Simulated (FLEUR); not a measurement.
Input of a FLEUR MaX-R8.1 (later development tree) run:

inp.xml

```xml
<?xml version="1.0" encoding="UTF-8" standalone="no"?>
<fleurInput fleurInputVersion="0.39">
   <comment>
      TiSi                                                                                                
   </comment>
   <calculationSetup>
      <cutoffs Kmax="3.5" Gmax="17.5" GmaxXC="17.5" numbands="0"/>
      <scfLoop itmax="60" minDistance="0.00001" maxIterBroyd="15" imix="Anderson" alpha="0.05" precondParam="0.0" spinf="2.0" sdNocoIR="T"/>
      <coreElectrons ctail="T" frcor="F" kcrel="0" coretail_lmax="0"/>
      <xcFunctional name="pbe" relativisticCorrections="F"/>
      <magnetism jspins="1"/>
      <soc l_soc="F" theta="0.0" phi="0.0" spav="F"/>
      <expertModes spex="0" secvar="F"/>
      <geometryOptimization l_f="F" forcealpha="1.0" forcemix="BFGS" epsdisp="0.00001" epsforce="0.00001"/>
      <ldaU l_linMix="F" mixParam="0.05" spinf="1.0"/>
   </calculationSetup>
   <cell>
      <bzIntegration valenceElectrons="24.0" mode="hist" fermiSmearingEnergy="0.00183747">
         <kPointListSelection listName="default-1"/>
         <!-- k-points included here -->
         <xi:include xmlns:xi="http://www.w3.org/2001/XInclude" href="kpts.xml"> </xi:include>
      </bzIntegration>
      <!-- symmetry operations included here -->
      <xi:include xmlns:xi="http://www.w3.org/2001/XInclude" href="sym.xml"> </xi:include>
      <bulkLattice scale="1.0">
         <bravaisMatrix>
            <row-1>    7.1789731713230447     0.0000000000000000     0.0000000000000000</row-1>
            <row-2>    0.0000000000000000     3.4141625201364461     4.0430331387853320</row-2>
            <row-3>    0.0000000000000000    -3.4141625201364461     4.0430331387853320</row-3>
         </bravaisMatrix>
      </bulkLattice>
   </cell>
   <atomSpecies>
      <species name="Titanium (Ti)" element="Ti" atomicNumber="22">
         <mtSphere radius="2.41" gridPoints="807" logIncrement="0.015"/>
         <atomicCutoffs lmax="9" lnonsphr="7"/>
         <electronConfig flipSpins="F">
            <coreConfig>(1s1/2) (2s1/2) (2p1/2) (2p3/2)</coreConfig>
            <valenceConfig>(3s1/2) (3p1/2) (3p3/2) (4s1/2) (3d3/2) (3d5/2)</valenceConfig>
            <stateOccupation state="(3d3/2)" spinUp="0.400000" spinDown="0.400000"/>
            <stateOccupation state="(3d5/2)" spinUp="0.600000" spinDown="0.600000"/>
         </electronConfig>
         <energyParameters s="4" p="4" d="3" f="4"/>
         <lo type="SCLO" l="0" n="3" eDeriv="0"/>
         <lo type="SCLO" l="1" n="3" eDeriv="0"/>
         <lo type="SCLO" l="1" n="3" eDeriv="1"/>
         <lo type="SCLO" l="2" n="3" eDeriv="2"/>
         <lo type="SCLO" l="3" n="4" eDeriv="2"/>
      </species>
      <species name="Silicon (Si)" element="Si" atomicNumber="14">
         <mtSphere radius="2.13" gridPoints="711" logIncrement="0.016"/>
         <atomicCutoffs lmax="8" lnonsphr="6"/>
         <electronConfig flipSpins="F">
            <coreConfig>(1s1/2)</coreConfig>
            <valenceConfig>(2s1/2) (2p1/2) (2p3/2) (3s1/2) (3p1/2) (3p3/2)</valenceConfig>
            <stateOccupation state="(3p1/2)" spinUp="0.333333" spinDown="0.333333"/>
            <stateOccupation state="(3p3/2)" spinUp="0.666667" spinDown="0.666667"/>
         </electronConfig>
         <energyParameters s="3" p="3" d="3" f="4"/>
         <lo type="SCLO" l="0" n="2" eDeriv="0"/>
         <lo type="SCLO" l="1" n="2" eDeriv="0"/>
         <lo type="SCLO" l="2" n="3" eDeriv="2"/>
         <lo type="SCLO" l="3" n="4" eDeriv="2"/>
      </species>
   </atomSpecies>
   <atomGroups>
      <atomGroup species="Titanium (Ti)">
         <relPos label="                   1">.0000000000 .0448360000 .0448360000</relPos>
         <force calculate="T" relaxXYZ="TTT"/>
      </atomGroup>
      <atomGroup species="Silicon (Si)">
         <relPos label="                   2">1.000/2.000 -.4433360000 -.4433360000</relPos>
         <force calculate="T" relaxXYZ="TTT"/>
      </atomGroup>
   </atomGroups>
   <output dos="F" band="F" slice="F">
      <checks vchk="F" cdinf="F"/>
      <bandDOS minEnergy="-.5*Htr" maxEnergy="0.5*Htr" sigma="0.015" storeEVData="T"/>
      <vacuumDOS vacdos="F" integ="F" star="F" nstars="0" locx1="0.0" locy1="0.0" locx2="0.0" locy2="0.0" nstm="0" tworkf="0.0"/>
      <unfoldingBand unfoldBand="F" supercellX="1" supercellY="1" supercellZ="1"/>
      <plotting iplot="0" polar="F">
         <plot TwoD="T" vec1="  1.0  0.0  0.0" vec2="  0.0  1.0  0.0" vec3="  0.0  0.0  1.0" zero="  0.0  0.0  0.0" file="plot"/>
      </plotting>
      <chargeDensitySlicing numkpt="0" minEigenval="0.0" maxEigenval="0.0" nnne="0" pallst="F"/>
      <specialOutput eonly="F"/>
      <moessbauerParams electricFieldGradient="T" isomerShift="T" coreHyperfine="T" valenceHyperfine="T"/>
      <magneticCircularDichroism mcd="F" energyLo="-10.0" energyUp="0.0"/>
   </output>
  <!-- We include the file relax.xml here to enable relaxations (see documentation) -->
  <xi:include xmlns:xi="http://www.w3.org/2001/XInclude" href="relax.xml"> <xi:fallback/> </xi:include>
</fleurInput>
```

File crystal.txt:

```
TiSi
&input cartesian=F /
3.7989490000  0.0000000000  0.0000000000
0.0000000000  1.8066970000  2.1394810000
0.0000000000  -1.8066970000  2.1394810000
1.8897261246
1.0 1.0 1.0

2
22 0.0000000000  0.0448360000  0.0448360000
14 0.5000000000  0.5566640000  0.5566640000

&kpt div1=7 div2=10 div3=10 gamma=T /
```

Potentials or basis: all-electron, FLAPW.

Command:

```sh
$ inpgen -f crystal.txt -profile veryFastHighL
$ # inp.xml edited to the form shown
$ fleur_MPI
```

(1) Estimate the band gap on the k mesh.

## Answers

(1) none (metal or under the smearing width).

The PBE single point behind this (2 atoms in its input) took 43 s on one thread of Arm Neoverse V2. Launch command: `inpgen -f crystal.txt -profile veryFastHighL; fleur_MPI`. The host was shared with other jobs.
